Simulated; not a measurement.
# Li2O: a tetragonal deformation path

An exercise on one series of results from a longer session: the logs are not shown, and one member is left open.

Method: DFT PBEsol, scalar-relativistic, plane waves, PAW.

## The structure to begin with

Symmetry: Fm-3m, No. 225, cubic system. Conventional cell: a = 4.619 Å, b = 4.619 Å, c = 4.619 Å, α = 90.00°, β = 90.00°, γ = 90.00°. Around Li (site symmetry -43m) lie 4 O at 2.00 Å. O (site symmetry m-3m) is surrounded by 8 Li at 2.00 Å.

Structure file:

```cif
data_structure
_symmetry_space_group_name_H-M 'Fm-3m'
_symmetry_Int_Tables_number 225
_cell_length_a 4.6190
_cell_length_b 4.6190
_cell_length_c 4.6190
_cell_angle_alpha 90.000
_cell_angle_beta 90.000
_cell_angle_gamma 90.000
_cell_volume 98.55
loop_
_atom_site_label
_atom_site_type_symbol
_atom_site_symmetry_multiplicity
_atom_site_Wyckoff_symbol
_atom_site_fract_x
_atom_site_fract_y
_atom_site_fract_z
_atom_site_occupancy
Li1 Li 8 c 0.25000 0.75000 0.75000 1
O1 O 4 a 0.00000 0.00000 0.00000 1
```

The structure comes from the Crystallography Open Database.

The first run:

Contents of input.yaml:

```yaml
crystal:
  lattice:
    - [0.0, 2.3095, 2.3095]
    - [2.3095, 0.0, 2.3095]
    - [2.3095, 2.3095, 0.0]
  atoms:
    - { symbol: Li, position: [0.25, 0.25, 0.25] }
    - { symbol: Li, position: [0.75, 0.75, 0.75] }
    - { symbol: O, position: [0.0, 0.0, 0.0] }
basis:
  ecutwfc: 420
kpoints:
  mp_grid: { grid: [6, 6, 6] }
hamiltonian:
  xc: pbesol
scf:
  occupations: { method: gaussian, width: 0.1 }
output:
  forces: true
  stress: true
  eigenvalues: true
```

Among the steps run: Quick check of gap, pressure and forces; Zero of the scan; At ρ = 0.707; At ρ = 1.414; ρ = 0.850; At ρ = 1.200; Point ρ = 0.780; Point ρ = 1.300; Point ρ = 0.920; Point ρ = 1.100; ρ = 0.650; Point ρ = 1.500; Point ρ = 0.960; ρ = 1.050.

One table of the session follows, with a row left open; its other results are not shown here.

It belongs to the step «The scan collected». The scan, with free energies counted from the undisturbed cell:

| ρ | ΔE (meV/atom) | pressure (GPa) | gap on the mesh (eV) |
| --- | --- | --- | --- |
| 0.650 | 533.9 | -3.3 | 4.57 |
| 0.707 | 345.7 | -3.0 | 4.47 |
| 0.780 | 179.6 | -2.5 | 4.38 |
| 0.850 | 78.5 | -2.2 | 4.41 |
| 0.920 | 21.2 | -2.1 | 4.56 |
| 0.960 | ? | ? | ? |
| 1.000 | 0.0 | -2.0 | 4.83 |
| 1.050 | 7.7 | -2.0 | 4.73 |
| 1.100 | 30.1 | -2.0 | 4.61 |
| 1.200 | 115.3 | -2.1 | 4.32 |
| 1.300 | 249.3 | -1.9 | 3.94 |
| 1.414 | 454.8 | -1.5 | 3.37 |
| 1.500 | 642.7 | -0.8 | 2.87 |

**Question.** Estimate the row for ρ = 0.960.

Worked estimate for «ΔE (meV/atom)». A straight line through the neighbours (0.920, 21.2) and (1.000, 0.0) gives 21.2 + (0.0 − 21.2) × (0.960 − 0.920) / (1.000 − 0.920) = 10.6; a parabola fitted to 4 rows on both sides gives 4.9.

The run gave: ΔE (meV/atom): 5.2; pressure (GPa): -2.0; gap on the mesh (eV): 4.68. In «ΔE (meV/atom)» the line misses by +5.4 and the parabola by -0.3.

Cost: 14 of the runs behind this (PBEsol single point; inputs of 3 atoms) took 0.22 to 1.5 s of wall time each (median 1.1 s), on one thread of AMD EPYC 9R45 (Zen 5), where recorded. Some hosts were shared, and the program was a development build.
